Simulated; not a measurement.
Runs of the program on SiTe2. It takes space group P-3m1 (No. 164, trigonal). The conventional cell has a = 3.800 Å, b = 3.800 Å, c = 7.079 Å, α = 90.00°, β = 90.00°, γ = 120.00°. Around Te (site symmetry 3m) lie 3 Si at 2.72 Å. Si (site symmetry -3m) is surrounded by 6 Te at 2.72 Å. The cell comes from a database or a generator and needn't be the stable form of this composition.

| task | level | cell | k mesh | cutoff (eV) | smearing | driver | points for each segment of the path | mesh quality | gap on the mesh (eV) | pressure (GPa) | relaxed volume (Å³/atom) | largest force (eV/Å) |
| --- | --- | --- | --- | --- | --- | --- | --- | --- | --- | --- | --- | --- |
| single point | PBE0 | as given | 4 × 4 × 2 | 420 | fermi-dirac 0.05 eV | - | - | coarse | none | - | - | 0.28 |
| band structure | wPBEh+D3(BJ) | as given | 4 × 4 × 2 | 420 | fermi-dirac 0.025 eV | chain | 4 | coarse | none | -2.8 | - | 0.16 |
| single point | B3LYP | as given | 4 × 4 × 2 | 420 | fermi-dirac 0.05 eV | - | - | coarse | none | - | - | (a) |
| relaxation of cell and atoms | PBEsol+D3(BJ) | relaxed | 8 × 8 × 4 | 420 | fermi-dirac 0.05 eV | - | - | not flagged | none | 0.0 | 24.24 | - |
| single point | r2SCAN0 | as given | 4 × 4 × 2 | 500 | fermi-dirac 0.05 eV | - | - | coarse | none | - | - | 0.32 |
| single point | PBEsol0 | as given | 4 × 4 × 2 | 420 | fermi-dirac 0.05 eV | - | - | coarse | none | - | - | 0.37 |
| relaxation of cell and atoms | PBEsol+D4 | relaxed | 8 × 8 × 4 | 420 | fermi-dirac 0.05 eV | - | - | not flagged | none | 0.0 | (b) | - |

Alike in all rows: potentials or basis built-in PAW; no spin polarisation.

Question: Estimate the missing entries.

Answer: (a) 0.05; (b) 25.40.

Caveats: some runs use coarse meshes; the PAW data sets come from PBE, with cores solved anew for the run's functional, which leaves a small shift of forces and pressure; this functional lacks dispersion, which binds the layers, so the pressure and a relaxed spacing across them are unreliable (some runs); the plane-wave basis is chosen anew once the cell has moved, so the energies of steps on either side of that aren't comparable (some runs); the potentials were made for another functional, which shifts forces and pressure (some runs); the volume moved by over 15 % (some runs).

A k mesh can miss the band edges, and the runs leave out spin-orbit coupling on Te.

A gap of «none» marks a metal or a gap under the smearing width.

Not every run made on this cell is shown here.

Wall-clock times with 3 atoms in the input: B3LYP single point, 12 s on one NVIDIA H100 GPU, with 2 threads; r2SCAN0 single point, 15 s on one NVIDIA H100 GPU, with 2 threads; PBE0 single point, 20 s on 2 threads; PBEsol0 single point, 22 s on one NVIDIA H100 GPU, with 2 threads; PBEsol+D4 cell relaxation, 26 s on 2 threads; PBEsol+D3(BJ) cell relaxation, 55 s on 2 threads; wPBEh+D3(BJ) band structure, 2.2 min on 2 threads. They ran on 2 threads of various AMD EPYC, Arm Neoverse and Intel Xeon processors, plus one NVIDIA H100 GPU for 3 of the runs. The times give a sense of scale, and aren't a controlled comparison. The hosts were shared, and the program was a development build.
